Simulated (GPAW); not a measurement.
## TiAu in GPAW: the effect of target pressure

TiAu:

```
Au Ti
1.0
     3.25400    0.00000    0.00000
     0.00000    3.25400    0.00000
     0.00000    0.00000    3.25400
Au Ti
1 1
Direct
  0.00000 0.00000 0.00000
  0.50000 0.50000 0.50000
```

Measurements of this composition are mostly on another form, of space group No. 51.

Alike in all runs:

* Program: GPAW 26.7.0
* Task: relaxation of cell and atoms
* Functional: PBEsol
* Potentials or basis: PAW data sets generated in the run's folder for this functional
* Cutoff: 600 eV
* Basis: pw
* k mesh: 8 × 8 × 8
* Occupations: fermi-dirac, width 0.05 eV
* Spin: no spin polarisation

Each run relaxes the cell or the atoms first.

| target pressure | target pressure | relaxed volume (Å³/atom) |
| --- | --- | --- |
| 0 GPa | - | 16.71 |
| 2 GPa | 2 GPa | 16.52 |
| 5 GPa | 5 GPa | 16.25 |
| 10 GPa | 10 GPa | ? |
| 20 GPa | 20 GPa | 15.16 |
| 30 GPa | 30 GPa | 14.61 |

Task: What does the run with target pressure 10 GPa give?

Result: Relaxed volume 15.84 Å³/atom.

Worked out: In Murnaghan's law V^(-B') rises as a straight line in P. The other rows fit best with B' = 4.1, V0 = 16.71 Å³/atom and B0 = 167 GPa, which gives 15.84 Å³/atom at 10 GPa, against the run's 15.84.

Caveats: with these Cu and Au data sets, volumes or pressures lay over 1.5 % or 2 GPa off other programs in two to four cells of ten; the real-space grid changes only in steps as the cell moves; the volume moved by over 15 % at a fixed basis, so the end points are rough (some runs).

Run times: 6 timed runs behind this (PBEsol cell relaxation; inputs of 2 atoms) took 43 to 73 s of wall time each (median 57 s), on one thread of Arm Neoverse V2. The hosts were shared with other jobs.
